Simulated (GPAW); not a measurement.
A run of GPAW 26.7.0 is set up as follows.

The input run.py:

```python
from ase.eos import EquationOfState
from ase.io import Trajectory, read
from ase.units import GPa
from gpaw import GPAW

atoms = read('TiSe2.xyz')

traj = Trajectory('eos.traj', 'w')
volumes, energies = [], []
for x in [0.94, 0.96, 0.98, 1.0, 1.02, 1.04, 1.06]:
    a = atoms.copy()
    a.set_cell(atoms.cell * x**(1 / 3), scale_atoms=True)
    calc = GPAW(mode='fd',
                h=0.16,
                xc='PBE',
                kpts={'size': (6, 6, 3), 'gamma': True},
                occupations={'name': 'fermi-dirac', 'width': 0.05},
                nbands=24,
                convergence={'density': 1e-05, 'energy': 1e-05},
                maxiter=150,
                txt=f'eos-{x:.2f}.txt')
    a.calc = calc
    energies.append(a.get_potential_energy(force_consistent=True))
    volumes.append(a.get_volume())
    calc.write(f'eos-{x:.2f}.gpw')
    traj.write(a)
    print(f'{x:.2f} {volumes[-1]:10.4f} A^3 {energies[-1]:14.6f} eV', flush=True)

v0, e0, B = EquationOfState(volumes, energies, eos='birchmurnaghan').fit()
print(f'V0 = {v0:.4f} A^3, E0 = {e0:.6f} eV, B0 = {B / GPa:.2f} GPa')
```

TiSe2.xyz

```xyz
3
Lattice="3.5360000000 0.0000000000 0.0000000000 -1.7680000000 3.0622658278 0.0000000000 0.0000000000 0.0000000000 6.0040000000" Properties=species:S:1:pos:R:3 pbc="T T T"
Se     1.7680000002      1.0207552758      4.4717792000
Se    -0.0000000002      2.0415105520      1.5322208000
Ti     0.0000000000      0.0000000000      0.0000000000
```

Potentials or basis: GPAW PAW data sets (gpaw-data 1.2.1), fd.

The run is started by

```sh
$ OMP_NUM_THREADS=1 python run.py
```

(1) Predict the equilibrium volume.

(2) Predict the bulk modulus at fixed shape and positions.

Answers

(1) 22.06 Å³/atom.

(2) 84 GPa.

Caveat: the cell was scaled at fixed shape and fractional positions, which overstates the stiffness of a crystal with free parameters, most of all of layers and chains; this functional lacks dispersion, which binds the layers, so the pressure and a relaxed spacing across them are unreliable.

Timing: the PBE equation of state behind this (3 atoms in its input) took 5.5 min on one thread of Arm Neoverse V2. The host was shared with other jobs, which can slow a run.
